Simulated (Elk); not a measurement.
## ErB2: Fourier components of the all-electron density

```
CELL_PARAMETERS angstrom
3.26090 0.00000 0.00000
-1.63045 2.82402 0.00000
0.00000 0.00000 3.77900
ATOMIC_POSITIONS crystal
Er 0.00000 0.00000 0.00000
B 0.33333 0.66667 0.50000
B 0.66667 0.33333 0.50000
```

Atom numbers follow the list: Er1, B2, B3.

The conventional cell has a = 3.261 Å, b = 3.261 Å, c = 3.779 Å, α = 90.00°, β = 90.00°, γ = 120.00°. Er (atom 1) has 12 B at 2.67 Å as nearest neighbours. B (atom 2) has 3 B at 1.88 Å as nearest neighbours.

The cell comes from COD entry 1510664, which wasn't checked; take it as a given geometry.

Semilocal functionals without a Hubbard term describe localised f shells poorly; where the shell is localised, the real material differs.

Runs of this kind can end on a higher state of the open shell or of the magnetic order, so this needn't be the ground state of the method.

Spin–orbit coupling is left out, though it moves levels of the heavy atoms by tenths of an eV or more.

All numbers below come from DFT, PBE, all-electron APW+lo, Dirac cores, scalar-relativistic bands (Elk 11.2.3 with local patches).

Settings: a Γ-centred 12×12×9 k mesh, Fermi–Dirac smearing of 0.0272 eV, R·Kmax = 8 on the mean sphere radius, lmax = 10, spin-polarised from start moments Er1 up, ending with a cell moment of 2.72 μB; no run of a second program bears this one out, and levels, gaps and moments can depend on Elk's basis and start.

|F| is in electrons for the cell listed above (3 atoms), for atoms at rest (no thermal factor, no anomalous dispersion); h k l refer to that cell's reciprocal vectors, one member of each set of equal d and |F|.

| h k l | count | d (Å) | sin θ/λ (1/Å) | F modulus (e) |
| --- | --- | --- | --- | --- |
| 0 0 1 | 2 | 3.7790 | 0.132 | 54.02 |
| 0 1 0 | 6 | 2.8240 | 0.177 | 55.20 |
| 0 1 -1 | 12 | 2.2622 | 0.221 | 58.03 |
| 0 0 2 | 2 | 1.8895 | 0.265 | 56.75 |
| 1 1 0 | 6 | 1.6304 | 0.307 | 53.43 |
| 1 0 2 | 12 | 1.5704 | 0.318 | 46.95 |
| 1 1 -1 | 12 | 1.4971 | 0.334 | ? |
| 2 -2 0 | 6 | 1.4120 | 0.354 | 44.92 |
| 2 -2 -1 | 12 | 1.3227 | 0.378 | 46.78 |
| 0 0 3 | 2 | 1.2597 | 0.397 | ? |
| 2 -1 -2 | 12 | 1.2344 | 0.405 | 46.94 |
| 1 -1 -3 | 12 | 1.1504 | 0.435 | ? |
| 2 -2 2 | 12 | 1.1311 | 0.442 | 40.01 |
| 1 2 0 | 12 | 1.0674 | 0.468 | 38.59 |
| 1 2 1 | 24 | 1.0272 | 0.487 | 40.87 |
| 1 1 3 | 12 | 0.9968 | 0.502 | 35.53 |
| 0 0 4 | 2 | 0.9447 | 0.529 | 40.33 |
| 3 -3 0 | 6 | 0.9413 | 0.531 | 40.21 |
| 0 2 -3 | 12 | 0.9400 | 0.532 | 38.69 |
| 3 -1 2 | 24 | 0.9293 | 0.538 | 35.48 |

Q: Fill in the row 1 1 -1.

A: |F| = 44.22 e.

Q: Fill in the row 0 0 3.

A: |F| = 40.59 e.

Q: Fill in the row 1 -1 -3.

A: |F| = 43.57 e.

Q: What is F(000)?

A: The number of electrons in the cell, 78.

Run time: the Elk run behind this (3 atoms in its input) took 15 min of wall time on one thread (processor not recorded).
